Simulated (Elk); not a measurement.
**Momentum density of LaTe (Fm-3m)**

```
CELL_PARAMETERS angstrom
0.00000 3.21800 3.21800
3.21800 0.00000 3.21800
3.21800 3.21800 0.00000
ATOMIC_POSITIONS crystal
La 0.00000 0.00000 0.00000
Te 0.50000 0.50000 0.50000
```

The conventional cell has a = 6.436 Å, b = 6.436 Å, c = 6.436 Å, α = 90.00°, β = 90.00°, γ = 90.00°. Around La (atom 1) lie 6 Te at 3.22 Å. Te (atom 2) is surrounded by 6 La at 3.22 Å.

Unless marked otherwise, the numbers come from PBEsol, all-electron APW+lo in Elk 11.2.3 with local patches, scalar-relativistic. k mesh 8×8×8, Fermi-Dirac smearing of 0.027 eV, RKmax 7.5. Cell and positions are as listed in the database, not relaxed.

The momentum density of the 27 electrons in bands (cores left out) is summed up to 8 bohr⁻¹ and integrated over planes: J(p) = ∬ ρ(p) d²p⊥, in electrons a cell per bohr⁻¹, impulse approximation, no correlation correction.

(1) What are the directional profiles (Cartesian directions)?

(2) How many electrons have |p| along the first direction under 4 bohr⁻¹?

## Answers

(1) 

```json
{"p (bohr⁻¹)": "0.00", "J[100]": "11.496", "J[110]": "11.391", "J[111]": "11.570"}
{"p (bohr⁻¹)": "0.25", "J[100]": "10.877", "J[110]": "10.909", "J[111]": "10.764"}
{"p (bohr⁻¹)": "0.50", "J[100]": "9.381", "J[110]": "9.399", "J[111]": "9.346"}
{"p (bohr⁻¹)": "0.75", "J[100]": "6.230", "J[110]": "6.561", "J[111]": "6.733"}
{"p (bohr⁻¹)": "1.00", "J[100]": "4.386", "J[110]": "4.015", "J[111]": "3.971"}
{"p (bohr⁻¹)": "1.25", "J[100]": "2.697", "J[110]": "2.785", "J[111]": "2.816"}
{"p (bohr⁻¹)": "1.50", "J[100]": "2.186", "J[110]": "2.197", "J[111]": "2.188"}
{"p (bohr⁻¹)": "1.75", "J[100]": "1.807", "J[110]": "1.831", "J[111]": "1.825"}
{"p (bohr⁻¹)": "2.00", "J[100]": "1.597", "J[110]": "1.575", "J[111]": "1.573"}
{"p (bohr⁻¹)": "2.25", "J[100]": "1.352", "J[110]": "1.357", "J[111]": "1.360"}
{"p (bohr⁻¹)": "2.50", "J[100]": "1.162", "J[110]": "1.153", "J[111]": "1.154"}
{"p (bohr⁻¹)": "2.75", "J[100]": "0.963", "J[110]": "0.961", "J[111]": "0.960"}
{"p (bohr⁻¹)": "3.00", "J[100]": "0.804", "J[110]": "0.786", "J[111]": "0.783"}
{"p (bohr⁻¹)": "3.25", "J[100]": "0.611", "J[110]": "0.624", "J[111]": "0.623"}
{"p (bohr⁻¹)": "3.50", "J[100]": "0.484", "J[110]": "0.485", "J[111]": "0.487"}
{"p (bohr⁻¹)": "3.75", "J[100]": "0.372", "J[110]": "0.373", "J[111]": "0.371"}
{"p (bohr⁻¹)": "4.00", "J[100]": "0.286", "J[110]": "0.276", "J[111]": "0.278"}
```

(2) Twice the area under J[100] is 25.40 (the cutoff trims the planes, and the coarse grid in p adds an error of a per cent or so) of 27; the rest lies at higher momentum, in the tails that orthogonality to the cores and any tightly bound shells give, or beyond the cutoff.

Keep in mind: this read-out of Elk was held against a second program or published values on a few crystals only; momentum cutoff trims the tails of tight shells; anisotropy of a metal carries mesh noise.

Timing: the Elk run behind this (2 atoms in its input, one SCF iteration) took 1.9 min of wall time on one thread of Arm Neoverse V1. The command was `OMP_NUM_THREADS=1 elk`. The host was shared with other jobs.
